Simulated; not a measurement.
Take a crystal in which P has been replaced by N on all its sites, with the cell rescaled by a rough guess (in some cases also distorted within its space group) and nothing relaxed:

```xyz
2
Lattice="0.0000 2.6880 2.6880 2.6880 0.0000 2.6880 2.6880 2.6880 0.0000" Properties=species:S:1:pos:R:3 pbc="T T T"
Y     2.6880    2.6880    2.6880
N     0.0000    0.0000    0.0000
```

Level of theory: DFT PBE, scalar-relativistic, plane waves, PAW.

Settings: cutoff 420 eV, Γ-centred mesh 12×12×12 on the computed 2-atom cell, Gaussian smearing of 0.02 eV; no spin polarisation.

**Question.** Will this cell want to expand or contract, and how hard?

**Answer.** The pressure is -24.3 GPa (positive in compression), so the cell would contract.

**Question.** Is it a metal on this mesh?

**Answer.** No: the gap is 0.51 eV, the least direct gap 1.02 eV.

**Question.** What is its energy against the elements in their standard states?

**Answer.** -1.248 eV/atom at this unrelaxed geometry, with the elements in the same functional.

Time and hardware: 3 timed runs behind this (inputs of 2 atoms) needed 4 to 7.2 s of wall time each, on one thread (processor not recorded). For example: PBE single point, 5.2 s. The program was a development build.
